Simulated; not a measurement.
What does this script print? It uses an electronic-structure code, Python API.

Script `tases.py`:
```python
from dataclasses import dataclass
from pathlib import Path

import dft as az
from ase import Atoms
import numpy as np


@dataclass
class Settings:
    xc: str = "pbesol"
    ecut: int = 630
    width_ev: float = 0.01
    tolerance: float = 1e-06
    kmesh: tuple[int, ...] = (10, 10, 6)


opts = Settings()

atoms = Atoms(
    ["Ta", "Se", "S"],
    scaled_positions=[
        (0.0, 0.0, 0.010597),
        (2 / 3, 1 / 3, 0.743908),
        (1 / 3, 2 / 3, 0.245495),
    ],
    cell=[
        (3.433328, 0.0, 0.0),
        (-1.716664, 2.973349, 0.0),
        (0.0, 0.0, 6.39995),
    ],
    pbc=True,
)
xtal = az.Crystal.from_ase(atoms)

calculation = (
    xtal.calculation()
    .functional(opts.xc)
    .pseudopotentials("paw")
    .basis(opts.ecut)
    .accuracy("medium")
    .occupations(az.OccupationsMethod.METHFESSEL_PAXTON, width=opts.width_ev)
    .mixing("broyden")
    .scf(tolerance=opts.tolerance)
    .kpoints(*opts.kmesh)
    .phonons("dfpt")
)
res = calculation.run(runs_dir="runs")
ph = res.phonons

print("Gamma modes (1/cm):", " ".join(f"{w:.1f}" for w in ph.gamma_omega_inv_cm))
print("in meV:", " ".join(f"{w * 0.1239842:.2f}" for w in ph.gamma_omega_inv_cm))
```

`python tases.py` gives:
```text
Gamma modes (1/cm): 0.0 0.0 0.0 132.5 132.5 204.5 204.5 239.3 343.3
in meV: 0.00 0.00 0.00 16.43 16.43 25.36 25.36 29.66 42.57
```

The settings weren't tested for convergence. No spin polarisation was allowed. The cell isn't relaxed first, so the values belong to this volume. Spin-orbit coupling, which matters for elements this heavy, is left out. The structure comes from a database of computed cells and needn't be a stable or known phase. The structure is taken as given; imaginary modes can come from an unrelaxed or unstable start. Phonons of metals also depend on mesh and smearing. Finished in 4.4 min on 1 thread of Arm Neoverse V2, on a shared host, peak memory 1.7 GiB.
